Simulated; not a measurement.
## LaOF (P4/nmm) under strain

LaOF (started from an entry of an open crystallographic database), relaxed with r2SCAN in a PAW code. Space group P4/nmm (No. 129), tetragonal; conventional cell a = 4.077 Å, c = 5.825 Å, 16.13 Å³ an atom. Around La lie 4 O at 2.39 Å and 4 F at 2.63 Å; around O lie 4 La at 2.39 Å; around F lie 4 La at 2.63 Å.

The axes x, y and z are those of this cell:
```yaml
crystal:
  lattice:
    - [4.07665, 0.00000, 0.00000]
    - [0.00000, 4.07665, 0.00000]
    - [0.00000, 0.00000, 5.82499]
  atoms:
    - { symbol: La, position: [0.00000, 0.50000, 0.71559] }
    - { symbol: La, position: [0.50000, 0.00000, 0.28441] }
    - { symbol: O, position: [0.00000, 0.00000, 0.50000] }
    - { symbol: O, position: [0.50000, 0.50000, 0.50000] }
    - { symbol: F, position: [0.00000, 0.00000, 0.00000] }
    - { symbol: F, position: [0.50000, 0.50000, 0.00000] }
```

Unstrained: The PBE gap is indirect, 4.599 eV (k = (0.271, 0.271, -1/2) to k = (0.427, 0.427, -1/2)), below the direct gap of 4.687 eV at k = (0.350, 0.350, 1/2). With r2SCAN the valence top lies at k = (0.271, 0.271, -1/2) and the conduction bottom at k = (0.427, 0.427, -1/2), 5.046 eV higher; the smallest vertical gap, at k = (0.350, 0.350, 1/2), is 5.133 eV. With HSE06 the valence top lies at k = (0.271, 0.271, -1/2) and the conduction bottom at M, 6.363 eV higher; the smallest vertical gap, at k = (0.350, 0.350, 1/2), is 6.457 eV. The lowest empty level at k = (0.350, 0.350, 1/2) lies only 38 meV higher, so the place of the conduction bottom isn't settled. Meshes: PBE 6×6×4, r2SCAN 6×6×4, HSE06 4×4×4. Strains are changes of length per length. After each strain the atoms were relaxed again with r2SCAN within the symmetry that the strain leaves, so tilts or polar shifts that break it weren't tested; points keep the names that they have in the unstrained zone. The values are computed, spin-unpolarised, and not measurements.

Changes of the least gap in eV (an overlap counts as a negative gap):
```json
{"strain": "uniaxial +4.46 % along y", "volume change (%)": "+4.5", "space group": "Pmmn", "PBE": "-0.060", "r2SCAN": "-0.038", "HSE06": "-0.064", "energy rise, r2SCAN (meV/atom)": "17.0"}
{"strain": "isotropic +1.88 % on every length", "volume change (%)": "+5.7", "space group": "P4/nmm", "PBE": "-0.107", "r2SCAN": "-0.091", "HSE06": "-0.082", "energy rise, r2SCAN (meV/atom)": "17.1"}
{"strain": "isotropic +4.74 % on every length", "volume change (%)": "+14.9", "space group": "P4/nmm", "PBE": "-0.297", "r2SCAN": "-0.255", "HSE06": "-0.315", "energy rise, r2SCAN (meV/atom)": "99.1"}
```

Uniaxial +4.46 % along y, other directions held. HSE06: the gap goes from 6.363 to 6.299 eV (-0.064 eV); the edges go from (0.271, 0.271, -1/2) → M to (0.286, 0.266, -1/2) → M. Stress change with r2SCAN, compression positive: xx -3.86, yy -7.19, zz -2.47 GPa.

Isotropic +1.88 % on every length. HSE06: the gap goes from 6.363 to 6.281 eV (-0.082 eV). Stress change with r2SCAN, compression positive: xx -5.77, yy -5.77, zz -5.38 GPa. For HSE06, dE_g/d ln V = -1.5 eV over this step.

Isotropic +4.74 % on every length. HSE06: the gap goes from 6.363 to 6.048 eV (-0.315 eV); the edges go from (0.271, 0.271, -1/2) → M to (0.271, 0.271, -1/2) → Γ. Stress change with r2SCAN, compression positive: xx -11.96, yy -11.96, zz -10.96 GPa.

The runs are scalar-relativistic, without spin-orbit coupling.

Where an edge lies off the special points, it is a point of the mesh or the k point where a search put PBE's edge or least direct gap, reused for the other functionals, whose own edges may lie a little apart.

Coordinates of k points refer to the reciprocal vectors of the primitive cell of the runs.

The meshes of the hybrids are coarse, so their gaps aren't converged to the digits shown.

Wall times with 6 atoms in the input: PBE single point (4 runs), 4.6 to 6.1 s each; r2SCAN single point (4 runs), 9.3 to 16 s each; HSE06 single point (4 runs), 3.8 to 4.7 min each. They ran on 4 threads of Intel Xeon at 2.5 GHz (Skylake/Cascade Lake). Launch command: `dft run input.yaml --threads 4 --pin off --max-ram 4608MiB --backend cpu --events-out ev --progress --plain --runs-dir out`. This isn't a like-for-like benchmark. The hosts were shared, and the program was a development build.
